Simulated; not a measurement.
# Na3YCl6: a trial structure relaxed, part 2 of 3

Aim: relax Na3YCl6 from this start, structure listed in a database for this formula (R-3, No. 148), and see where it ends.

DFT PBE, scalar-relativistic, plane waves, PAW. The steps go on from the part before.

## 3. Full relaxation

input.yaml

```yaml
crystal:
  lattice:
    - [3.5117930625, 2.02753467, 6.1938529458]
    - [-3.5117930625, 2.02753467, 6.1938529458]
    - [0.0, -4.05506934, 6.1938529458]
  atoms:
    - { symbol: Na, position: [0.80074757, 0.80074757, 0.80074757] }
    - { symbol: Na, position: [0.5, 0.5, 0.5] }
    - { symbol: Na, position: [0.19925243, 0.19925243, 0.19925243] }
    - { symbol: "Y", position: [0.0, 0.0, 0.0] }
    - { symbol: Cl, position: [0.22195533, 0.62730978, 0.89064587] }
    - { symbol: Cl, position: [0.89064587, 0.22195533, 0.62730978] }
    - { symbol: Cl, position: [0.62730978, 0.89064587, 0.22195533] }
    - { symbol: Cl, position: [0.37269022, 0.10935413, 0.77804467] }
    - { symbol: Cl, position: [0.10935413, 0.77804467, 0.37269022] }
    - { symbol: Cl, position: [0.77804467, 0.37269022, 0.10935413] }
basis:
  ecutwfc: 420
kpoints:
  mp_grid: { grid: [6, 6, 6] }
hamiltonian:
  xc: pbe
scf:
  occupations: { method: gaussian, width: 0.02 }
output:
  forces: true
  stress: true
  eigenvalues: true
  write_density: true
  write_potential: true
  elf: true
  volumetric_format: npy
relax:
  adjacent_minimum: "off"
  f_tol: 0.01
  max_steps: 80
  cell: { stress_tol: 0.05 }
```

On the command line:

```
dft run input.yaml --threads 1 --pin off --max-ram 2560MiB --backend cpu --events-out ev --progress --plain --runs-dir out
```

The log of the run:

```text
Warning: RAYON_NUM_THREADS=1 ignored (pool sized by the plan → 1); use --threads N
Engine: dft, aarch64-unknown-linux-gnu
Pseudopotentials: kind: paw
Pseudopotential: Na, paw, valence charge 9, recommended cutoff 420 eV (normal), Na.paw
Pseudopotential: Y, paw, valence charge 11, recommended cutoff 420 eV (normal), Y.paw
Pseudopotential: Cl, paw, valence charge 7, recommended cutoff 420 eV (normal), Cl.paw
Functional definition: PBE
  parameter kappa = 0.804
  parameter beta = 0.06672455060314922
  exchange = pbe_x(kappa = kappa, mu = beta*pi^2/3)
  correlation = pbe_c(beta = beta)
Crystal: 10 atoms, lattice volume = 264.612 Å³
Basis set: ecut = 420 eV, 5151 PW (Γ), exchange–correlation on 100×100×100 points (8 copies of the dense FFT grid, shifted against one another)
Bands: 50, of which v1, the nominal top of the filled ones, is band 40 counted from 1 (39 counted from 0)
Symmetry: 6 space group operations
Space group: R-3 (ITA 148), of the structure as read, at distance tolerance 6.4e-5 Å
k-points: 40 of 216
Non-local potential: Na, projectors of the file, l = 0: 3, l = 1: 2, l = 2: 1
Non-local potential: Y, projectors of the file, l = 0: 3, l = 1: 2, l = 2: 2, l = 3: 1
Non-local potential: Cl, projectors of the file, l = 0: 2, l = 1: 2, l = 2: 2
PAW form: soft (Blöchl's): semilocal exchange-correlation on the pseudo side does not see the compensation charge
PAW one-centre angular grid: Na, 110 points (default); XC on 64 Gauss nodes
PAW one-centre angular grid: Y, 590 points (default); XC on 64 Gauss nodes
PAW one-centre angular grid: Cl, 110 points (default); XC on 64 Gauss nodes
Initial density: superposition of atomic densities (neutral atoms: chi_scale 0, normalization atom), corrected by the library's trained network
Initial wavefunctions: pseudopotential atomic-orbital guess
Functional: x = pbe(κ = 0.804, μ = 0.2195149727645171), c = pbe(β = 0.06672455060314922)
SCF iter   1: F=—  HF=-14805.086194 eV  |F-HF|=—  |Δ(HF+E_count)|=         —  Δρ=4.50e-4  dr2=5.61e-4  ethr=1.77e-3  ⟨swp⟩=7.2  Hψ=8755  notcnv=0  defer=3
preconditioner: auto → Resta (q_TF=auto, 2.235 Å⁻¹)  ε∞=3.1  [insulator: Δε(μ)=5.309 eV  Ē_g=10.998 eV  σ=0.020 eV  W_gap=1.00  n_scr=58 (ndim 8)  ℏωp=15.8 eV  f_vac=0.128  D(μ)=0.00/eV (n_scr^D=0)  ε∞_Penn≈3.1]
SCF iter   2: F=—  HF=-14805.085807 eV  |F-HF|=—  |Δ(HF+E_count)|=   3.87e-4  Δρ=2.50e-4  dr2=1.52e-4  ethr=7.01e-7  ⟨swp⟩=2.1  Hψ=4076  notcnv=0  defer=166
SCF iter   3: F=—  HF=-14805.085934 eV  |F-HF|=—  |Δ(HF+E_count)|=   1.27e-4  Δρ=4.96e-5  dr2=9.99e-6  ethr=1.90e-7  ⟨swp⟩=2.0  Hψ=2914  notcnv=0  defer=166
SCF iter   4: F=—  HF=-14805.085799 eV  |F-HF|=—  |Δ(HF+E_count)|=   1.35e-4  Δρ=1.69e-5  dr2=1.10e-6  ethr=1.25e-8  ⟨swp⟩=2.0  Hψ=2536  notcnv=0  defer=166
iter 5 did not close the SCF: its close was put off for the readings that it lacked (scf_convergence_deferred on its scf_iter line)
SCF iter   5: F=-14805.085799 eV  HF=-14805.085799 eV  |F-HF|=6.44e-8  |Δ(HF+E_count)|=   7.60e-7  Δρ=4.96e-6  dr2=9.82e-8  ethr=1.38e-9  ⟨swp⟩=2.0  Hψ=2536  notcnv=0  defer=166
SCF iter   6: F=-14805.085799 eV  HF=-14805.085799 eV  |F-HF|=4.84e-9  |Δ(HF+E_count)|=   8.92e-8  Δρ=1.52e-6  dr2=5.69e-9  ethr=1.23e-10  ⟨swp⟩=13.1  Hψ=13337  notcnv=0
SCF 1 converged in 6 iterations: F = -14805.085799 eV  dr2 = 5.69e-9
relax step   1: F+E_penalty+E_count = -14805.08579940 eV  Δ(F+E_penalty+E_count) = +0.000e0 eV  max|allowed force component| = 5.930e-2 eV/Å  Δτ_max = 0.0000 Å  P = +1.023 GPa  Ω = 264.612 Å³  (6 SCF iters, dr2 threshold 1.00e-7 eV, accepted)
Crystal: 10 atoms, lattice volume = 273.707 Å³
Basis set: ecut = 420 eV, 5391 PW (Γ), exchange–correlation on 100×100×100 points (8 copies of the dense FFT grid, shifted against one another)
Initial density: handed on by an earlier stage of this run
Initial wavefunctions: those handed on with the density
iter 1 solved again at ethr=1.67e-5 eV; its pass at ethr=3.10e-3 eV (dr2=1.33e-2 eV) is discarded
SCF iter   1: F=—  HF=-14805.124669 eV  |F-HF|=—  |Δ(HF+E_count)|=         —  Δρ=1.62e-3  dr2=1.36e-2  ethr=1.67e-5  ⟨swp⟩=3.4  Hψ=8935  notcnv=0
preconditioner: auto → Resta (q_TF=auto, 2.223 Å⁻¹)  ε∞=3.0  [insulator: Δε(μ)=5.360 eV  Ē_g=10.904 eV  σ=0.020 eV  W_gap=1.00  n_scr=58 (ndim 8)  ℏωp=15.6 eV  f_vac=0.137  D(μ)=0.00/eV (n_scr^D=0)  ε∞_Penn≈3.0]
SCF iter   2: F=—  HF=-14805.120394 eV  |F-HF|=—  |Δ(HF+E_count)|=   4.28e-3  Δρ=7.58e-4  dr2=2.80e-3  ethr=1.67e-5  ⟨swp⟩=2.0  Hψ=3120  notcnv=0
SCF iter   3: F=—  HF=-14805.119420 eV  |F-HF|=—  |Δ(HF+E_count)|=   9.73e-4  Δρ=2.62e-4  dr2=4.11e-4  ethr=3.50e-6  ⟨swp⟩=2.1  Hψ=3446  notcnv=0
SCF iter   4: F=—  HF=-14805.119200 eV  |F-HF|=—  |Δ(HF+E_count)|=   2.20e-4  Δρ=5.23e-5  dr2=1.06e-5  ethr=5.14e-7  ⟨swp⟩=2.7  Hψ=3567  notcnv=0
SCF iter   5: F=-14805.119213 eV  HF=-14805.119212 eV  |F-HF|=9.74e-7  |Δ(HF+E_count)|=   1.11e-5  Δρ=1.38e-5  dr2=5.99e-7  ethr=1.25e-9  ⟨swp⟩=13.5  Hψ=17398  notcnv=0
SCF 2 converged in 5 iterations: F = -14805.119213 eV  dr2 = 5.99e-7
relax step   2: F+E_penalty+E_count = -14805.11921251 eV  Δ(F+E_penalty+E_count) = -3.341e-2 eV  max|allowed force component| = 7.397e-2 eV/Å  Δτ_max = 0.0265 Å  P = +0.007 GPa  Ω = 273.707 Å³  energy of the carried Pulay correction = -1.549e-4 eV  (5 SCF iters, dr2 threshold 1.00e-6 eV, accepted)
Crystal: 10 atoms, lattice volume = 276.193 Å³
Basis set: ecut = 420 eV, 5409 PW (Γ), exchange–correlation on 100×100×100 points (8 copies of the dense FFT grid, shifted against one another)
iter 1 solved again at ethr=3.30e-6 eV; its pass at ethr=3.10e-3 eV (dr2=2.64e-3 eV) is discarded
SCF iter   1: F=—  HF=-14805.123713 eV  |F-HF|=—  |Δ(HF+E_count)|=         —  Δρ=9.03e-4  dr2=2.80e-3  ethr=3.30e-6  ⟨swp⟩=3.4  Hψ=8930  notcnv=0
preconditioner: auto → Resta (q_TF=auto, 2.219 Å⁻¹)  ε∞=3.0  [insulator: Δε(μ)=5.290 eV  Ē_g=10.862 eV  σ=0.020 eV  W_gap=1.00  n_scr=58 (ndim 8)  ℏωp=15.5 eV  f_vac=0.140  D(μ)=0.00/eV (n_scr^D=0)  ε∞_Penn≈3.0]
SCF iter   2: F=—  HF=-14805.122998 eV  |F-HF|=—  |Δ(HF+E_count)|=   7.15e-4  Δρ=4.07e-4  dr2=4.72e-4  ethr=3.30e-6  ⟨swp⟩=2.0  Hψ=2719  notcnv=0
SCF iter   3: F=—  HF=-14805.122896 eV  |F-HF|=—  |Δ(HF+E_count)|=   1.02e-4  Δρ=1.07e-4  dr2=4.28e-5  ethr=5.90e-7  ⟨swp⟩=2.0  Hψ=2719  notcnv=0
SCF iter   4: F=—  HF=-14805.122756 eV  |F-HF|=—  |Δ(HF+E_count)|=   1.40e-4  Δρ=3.64e-5  dr2=2.33e-6  ethr=5.35e-8  ⟨swp⟩=2.0  Hψ=3123  notcnv=0
SCF iter   5: F=-14805.122756 eV  HF=-14805.122756 eV  |F-HF|=2.22e-7  |Δ(HF+E_count)|=   1.73e-7  Δρ=9.52e-6  dr2=2.94e-7  ethr=4.27e-10  ⟨swp⟩=11.5  Hψ=16235  notcnv=0
SCF 3 converged in 5 iterations: F = -14805.122756 eV  dr2 = 2.94e-7
relax step   3: F+E_penalty+E_count = -14805.12275589 eV  Δ(F+E_penalty+E_count) = -3.543e-3 eV  max|allowed force component| = 2.043e-2 eV/Å  Δτ_max = 0.0244 Å  P = +0.034 GPa  Ω = 276.193 Å³  energy of the carried Pulay correction = -1.964e-4 eV  (5 SCF iters, dr2 threshold 3.42e-7 eV, accepted)
Crystal: 10 atoms, lattice volume = 276.064 Å³
Basis set: ecut = 420 eV, 5403 PW (Γ), exchange–correlation on 100×100×100 points (8 copies of the dense FFT grid, shifted against one another)
iter 1 solved again at ethr=7.33e-7 eV; its pass at ethr=3.10e-3 eV (dr2=5.86e-4 eV) is discarded
SCF iter   1: F=—  HF=-14805.123969 eV  |F-HF|=—  |Δ(HF+E_count)|=         —  Δρ=5.12e-4  dr2=6.05e-4  ethr=7.33e-7  ⟨swp⟩=2.1  Hψ=8598  notcnv=0
preconditioner: auto → Resta (q_TF=auto, 2.219 Å⁻¹)  ε∞=3.0  [insulator: Δε(μ)=5.297 eV  Ē_g=10.861 eV  σ=0.020 eV  W_gap=1.00  n_scr=58 (ndim 8)  ℏωp=15.5 eV  f_vac=0.139  D(μ)=0.00/eV (n_scr^D=0)  ε∞_Penn≈3.0]
SCF iter   2: F=—  HF=-14805.123788 eV  |F-HF|=—  |Δ(HF+E_count)|=   1.81e-4  Δρ=2.56e-4  dr2=1.38e-4  ethr=7.33e-7  ⟨swp⟩=2.0  Hψ=3243  notcnv=0
SCF iter   3: F=—  HF=-14805.123741 eV  |F-HF|=—  |Δ(HF+E_count)|=   4.70e-5  Δρ=2.80e-5  dr2=2.87e-6  ethr=1.73e-7  ⟨swp⟩=2.6  Hψ=3707  notcnv=0
SCF iter   4: F=—  HF=-14805.123593 eV  |F-HF|=—  |Δ(HF+E_count)|=   1.48e-4  Δρ=7.77e-6  dr2=1.82e-7  ethr=3.59e-9  ⟨swp⟩=2.4  Hψ=3275  notcnv=0
SCF iter   5: F=—  HF=-14805.123593 eV  |F-HF|=—  |Δ(HF+E_count)|=   1.08e-7  Δρ=2.45e-6  dr2=2.80e-8  ethr=3.26e-11  ⟨swp⟩=10.6  Hψ=12806  notcnv=0
SCF iter   6: F=-14805.123593 eV  HF=-14805.123593 eV  |F-HF|=1.65e-9  |Δ(HF+E_count)|=   2.78e-9  Δρ=4.83e-7  dr2=7.97e-10  ethr=3.26e-11  ⟨swp⟩=7.0  Hψ=10740  notcnv=0
SCF 4 converged in 6 iterations: F = -14805.123593 eV  dr2 = 7.97e-10
relax step   4: F+E_penalty+E_count = -14805.12359315 eV  Δ(F+E_penalty+E_count) = -8.373e-4 eV  max|allowed force component| = 8.493e-3 eV/Å  Δτ_max = 0.0067 Å  P = +0.008 GPa  Ω = 276.064 Å³  energy of the carried Pulay correction = -1.943e-4 eV  (6 SCF iters, dr2 threshold 2.61e-8 eV, accepted)
Basis set: ecut = 420 eV, 5403 PW (Γ), exchange–correlation on 108×108×108 points (8 copies of the dense FFT grid, shifted against one another)
Initial wavefunctions: pseudopotential atomic-orbital guess (no wavefunctions were taken with the density)
iter 1 solved again at ethr=1.22e-6 eV; its pass at ethr=3.10e-3 eV (dr2=9.76e-4 eV) is discarded
SCF iter   1: F=—  HF=-14805.114449 eV  |F-HF|=—  |Δ(HF+E_count)|=         —  Δρ=2.61e-4  dr2=4.35e-6  ethr=1.22e-6  ⟨swp⟩=3.7  Hψ=12507  notcnv=0
preconditioner: auto → Resta (q_TF=auto, 2.219 Å⁻¹)  ε∞=3.0  [insulator: Δε(μ)=5.298 eV  Ē_g=10.860 eV  σ=0.020 eV  W_gap=1.00  n_scr=58 (ndim 8)  ℏωp=15.5 eV  f_vac=0.138  D(μ)=0.00/eV (n_scr^D=0)  ε∞_Penn≈3.0]
SCF iter   2: F=—  HF=-14805.121186 eV  |F-HF|=—  |Δ(HF+E_count)|=   6.74e-3  Δρ=1.31e-4  dr2=1.05e-6  ethr=5.44e-9  ⟨swp⟩=2.5  Hψ=3896  notcnv=0
SCF iter   3: F=—  HF=-14805.123762 eV  |F-HF|=—  |Δ(HF+E_count)|=   2.58e-3  Δρ=1.15e-5  dr2=3.26e-8  ethr=1.31e-9  ⟨swp⟩=2.4  Hψ=3989  notcnv=0
SCF iter   4: F=—  HF=-14805.123782 eV  |F-HF|=—  |Δ(HF+E_count)|=   2.00e-5  Δρ=1.27e-6  dr2=3.41e-9  ethr=4.08e-11  ⟨swp⟩=2.0  Hψ=3440  notcnv=0
SCF iter   5: F=—  HF=-14805.123782 eV  |F-HF|=—  |Δ(HF+E_count)|=   1.42e-7  Δρ=3.10e-7  dr2=5.32e-10  ethr=4.26e-12  ⟨swp⟩=2.4  Hψ=3138  notcnv=0
SCF iter   6: F=-14805.123782 eV  HF=-14805.123782 eV  |F-HF|=2.33e-10  |Δ(HF+E_count)|=   1.46e-9  Δρ=1.39e-7  dr2=8.50e-11  ethr=1.00e-12  ⟨swp⟩=7.2  Hψ=9666  notcnv=0
SCF 5 converged in 6 iterations: F = -14805.123782 eV  dr2 = 8.50e-11
relax step   5: F+E_penalty+E_count = -14805.12378196 eV  Δ(F+E_penalty+E_count) = -1.888e-4 eV  max|allowed force component| = 8.473e-3 eV/Å  Δτ_max = 0.0000 Å  P = +0.008 GPa  Ω = 276.064 Å³  stress off target by 3.41e-2 GPa  SCF on the basis re-selected at this cell (its energy is not comparable with the rows above)  (6 SCF iters)
basis re-selected at this cell: Δ(F+E_penalty+E_count) = -1.888e-4 eV, ΔP = +0.000 GPa vs the last step (what re-selecting the basis moved, of the pressure what is left beyond the Pulay correction that the steps carried, after the strain that the cell walked since its last selection, with what the two solves' SCF thresholds leave and, on support functions, any second-order correction that the steps lacked; it is no measure of the basis error at this ecutwfc). The dense FFT grid was sized anew with the basis: this SCF ran on 54×54×54 points, the steps before it on 50×50×50, so part of this shift can come from that change (see relax.cell in the input reference). This SCF's stress stands 3.41e-2 GPa from its target on what of the cell is left free (relax.cell.stress_tol is 5.00e-2 GPa) and its largest allowed force component is 8.47e-3 eV/Å (relax.f_tol is 1.00e-2 eV/Å): within both
SCF converged after 6 iterations
Free energy (F): -14805.123782 eV
Harris-Foulkes:  -14805.123782 eV  (|F-HF|=2.33e-10)
Internal energy: -14805.123782 eV  (E = F + TS)
E sigma→0 (E₀):  -14805.123782 eV
Fermi energy:    3.236952 eV
--- Per-component energies (eV) ---
  E_band       = -1010.027801
  E_kinetic    = 1635.383939
  E_local      = -6795.759140  (includes V_loc(G=0)·N_el)
  E_nonlocal   = 565.075197
  E_hartree    = 2412.300596
  E_xc         = -936.103019
  E_vxc        = -1085.230104  (∫ρ·V_xc dr)
  E_paw        = -7570.757290  (= ΣΔE_a)
  E_vpaw       = -154.099652  (= ΣTr[D̂ρ^β])
  E_aug_tail   = 0.000453  (compensation charges beyond the density's cutoff)
  E_ewald      = -4115.264518
  E_smearing   = -0.000000  (= −TS)
  E_closure    = 0.000000  (closes the sum)
  Σ components = -14805.123782   (vs F -14805.123782, Δ=0.00e0)
--- Forces (eV/Å), atoms counted from 1 ---
  atom   1  Na     0.00000000    -0.00000000     0.00847304
  atom   2  Na    -0.00000000     0.00000000    -0.00000000
  atom   3  Na    -0.00000000     0.00000000    -0.00847304
  atom   4  Y      0.00000000     0.00000000     0.00000000
  atom   5  Cl    -0.00126212     0.00165326    -0.00071271
  atom   6  Cl    -0.00080071    -0.00191966    -0.00071271
  atom   7  Cl     0.00206283     0.00026640    -0.00071271
  atom   8  Cl    -0.00206283    -0.00026640     0.00071271
  atom   9  Cl     0.00080071     0.00191966     0.00071271
  atom  10  Cl     0.00126212    -0.00165326     0.00071271
  max |Σ_I F_I| component: 1.30e-18 eV/Å
--- Stress (GPa, compression-positive) ---
        0.029782       0.000000      -0.000000
       -0.000000       0.029782      -0.000000
       -0.000000      -0.000000      -0.034103
  P = ⅓ Tr σ = 0.0085 GPa (0.085 kbar)
--- Band table (eV; the first three rows and the last of 40) ---
  k-point 0: bands = ["-48.4792", "-48.4791", "-48.4695", "-39.9321", "-20.4081", "-20.4047", "-20.3945", "-20.3945", "-20.3938", "-20.3938", "-20.3854", "-20.3854", "-20.3815", "-19.9663", "-19.9583", "-19.9583", "-12.1688", "-11.8250", "-11.8250", "-11.7170", "-11.6994", "-11.6994", "-1.6345", "-1.0178", "-1.0178", "-1.0044", "-0.8045", "-0.8045", "-0.7877", "-0.5878", "-0.5878", "-0.0506", "0.0690", "0.2865", "0.2865", "0.4738", "0.4738", "0.5370", "0.5370", "0.5637", "5.9635", "6.0451", "6.0451", "6.1167", "7.9747", "7.9747", "8.1582", "9.3291", "9.4228", "9.7065"]
  k-point 1: bands = ["-48.4792", "-48.4791", "-48.4695", "-39.9321", "-20.4079", "-20.4049", "-20.3960", "-20.3956", "-20.3922", "-20.3919", "-20.3862", "-20.3855", "-20.3815", "-19.9664", "-19.9583", "-19.9583", "-12.1456", "-11.8333", "-11.8249", "-11.7271", "-11.7097", "-11.6964", "-1.6025", "-1.0835", "-1.0059", "-0.9917", "-0.8443", "-0.8177", "-0.7448", "-0.5471", "-0.4792", "0.0186", "0.1119", "0.1951", "0.2991", "0.3620", "0.4131", "0.4978", "0.5271", "0.5655", "5.9702", "6.0288", "6.0531", "6.3603", "7.8486", "7.9425", "8.4209", "9.0497", "9.3011", "9.5210"]
  k-point 2: bands = ["-48.4792", "-48.4791", "-48.4695", "-39.9321", "-20.4076", "-20.4052", "-20.3973", "-20.3952", "-20.3911", "-20.3906", "-20.3874", "-20.3858", "-20.3814", "-19.9665", "-19.9584", "-19.9584", "-12.0903", "-11.8472", "-11.8244", "-11.7765", "-11.7133", "-11.6901", "-1.5335", "-1.1401", "-1.0303", "-0.9321", "-0.8568", "-0.7953", "-0.7014", "-0.4722", "-0.3136", "-0.1162", "0.0447", "0.2022", "0.2495", "0.3384", "0.3627", "0.4398", "0.4844", "0.5561", "5.9173", "5.9991", "6.0720", "6.9765", "7.7544", "7.9391", "8.5759", "8.8027", "9.0368", "9.3215"]
  k-point 39: bands = ["-48.4792", "-48.4791", "-48.4695", "-39.9321", "-20.4061", "-20.4059", "-20.3947", "-20.3947", "-20.3937", "-20.3937", "-20.3854", "-20.3854", "-20.3815", "-19.9677", "-19.9582", "-19.9582", "-11.9948", "-11.9043", "-11.8216", "-11.8216", "-11.7028", "-11.7028", "-1.4273", "-1.1212", "-1.1212", "-0.7921", "-0.6047", "-0.6047", "-0.5408", "-0.4690", "-0.4109", "-0.4109", "-0.0733", "0.0044", "0.0044", "0.2345", "0.3977", "0.3977", "0.5603", "0.5603", "6.0133", "6.1439", "6.1439", "7.5051", "7.6723", "7.7413", "7.7413", "9.3960", "9.4820", "9.7631"]
--- Relaxed structure (4 steps of the walk, 4 accepted, 1 SCFs on fresh bases) ---
  F+E_penalty+E_count = -14805.12378196 eV   max|allowed force component| = 8.473e-3 eV/Å   (the final SCF, on the basis selected at the relaxed cell)
  cell:  # Å, volume = 276.0641 Å³
    - [3.557883838561872, 2.054145191939116, 6.295580278506832]
    - [-3.557883838561872, 2.054145191939116, 6.295580278506832]
    - [5.47535841575579e-20, -4.108290383878232, 6.295580278506832]
  atoms:
    - { symbol: Na, position: [0.8010692552346498, 0.8010692552346498, 0.8010692552346498] }
    - { symbol: Na, position: [0.5, 0.5, 0.5] }
    - { symbol: Na, position: [0.19893074476535028, 0.19893074476535028, 0.19893074476535028] }
    - { symbol: Y, position: [4.5492181413006536e-20, 8.444366128365832e-21, 5.578707643211357e-21] }
    - { symbol: Cl, position: [0.21998612770720827, 0.62942969585801, 0.893654311788884] }
    - { symbol: Cl, position: [0.8936543117888838, 0.21998612770720827, 0.6294296958580099] }
    - { symbol: Cl, position: [0.6294296958580101, 0.893654311788884, 0.2199861277072082] }
    - { symbol: Cl, position: [0.37057030414199027, 0.10634568821111612, 0.7800138722927921] }
    - { symbol: Cl, position: [0.10634568821111617, 0.7800138722927921, 0.3705703041419904] }
    - { symbol: Cl, position: [0.780013872292792, 0.3705703041419903, 0.10634568821111612] }
```

Run time: 3.2 min. Hardware: 1 thread of Arm Neoverse V1, shared host; peak memory 0.75 GiB.

Step by step:

| step | E - E(step 1) (eV/cell) | largest force component (eV/Å) | pressure (GPa) | volume (Å³) |
| --- | --- | --- | --- | --- |
| 1 | 0.0000 | 0.0593 | 1.02 | 264.61 |
| 2 | -0.0334 | 0.0740 | 0.01 | 273.71 |
| 3 | -0.0370 | 0.0204 | 0.03 | 276.19 |
| 4 | -0.0378 | 0.0085 | 0.01 | 276.06 |
| 5 | -0.0380 | 0.0085 | 0.01 | 276.06 |

Step 1 is the start. Step 5 repeats the geometry before it on a plane-wave basis chosen anew for that cell, so its energy need not be comparable with the rows above.

Lengths and angles in the start's conventional setting:

|  | before | after | change |
| --- | --- | --- | --- |
| a (Å) | 7.024 | 7.116 | +1.3 % |
| b (Å) | 7.024 | 7.116 | +1.3 % |
| c (Å) | 18.582 | 18.887 | +1.6 % |
| volume (Å³/atom) | 26.46 | 27.61 | +4.3 % |
| shortest distance (Å) | 2.641 | 2.655 | +0.5 % |
| space group (0.01 Å) | R-3 | R-3 | same |

The run keeps the 6 symmetry operations of the start, so it could not have lowered the symmetry.

The maps below are laid out on this run's own conventional cell (a, b, c = 7.116, 7.116, 18.887 Å).

Density in a lattice plane of the grid's cell (edges 7.12 and 18.89 Å, at 0.000 of the third edge), which holds Na and Y and Cl.

Ten even steps from '0' (0.00 e/Å³) to '9' (20.72 e/Å³):
```
0000000000
0000000000
0000000000
9000000000
0000000000
0000000000
0000000000
0000000000
0000000000
9000000000
0000000000
0000000000
0000000000
0000000000
0000000000
9000000000
0000000000
0000000000
0000000000
1000000000
```
Columns run along the first of these edges and rows up along the second, over one cell in 10 and 20 even steps from the bottom left corner. Atoms in the plane (fractional): Na at (0.00, 0.20), Na at (0.00, 0.50), Na at (0.00, 0.80), Y at (0.00, 0.00), Cl at (0.28, 0.09), Cl at (0.72, 0.91).

ELF in the same plane.

Ten even steps from ' ' (0.00) to '@' (0.87):
```
**..      ==@@@@@@..
          ++@@**@@++
::          ++%%**  
::++--@@@@##      ++
::  @@@@**@@::      
    ++@@@@**        
            **##==  
          %%@@@@@@::
..        ##@@@@@@  
..++  --::  ::--  ++
..  @@@@@@##        
  ::@@@@@@%%        
    ==##**          
          **@@@@++  
::      ::@@**@@@@  
::++      ##@@@@--++
::  **%%++          
  ++@@**@@++        
**..@@@@@@==      ..
--@@  --..  ..--  @@
```
Columns run along the first of these edges and rows up along the second, over one cell in 10 and 20 even steps from the bottom left corner. Atoms in the plane (fractional): Na at (0.00, 0.20), Na at (0.00, 0.50), Na at (0.00, 0.80), Y at (0.00, 0.00), Cl at (0.28, 0.09), Cl at (0.72, 0.91).

Both are smooth fields of the valence electrons: close to the nuclei they are not physical.

Maxima of ELF outside the ion cores: 0.89 in the shell around Cl, 0.8 Å from Cl.

(Part 2 of 3 ends here.)
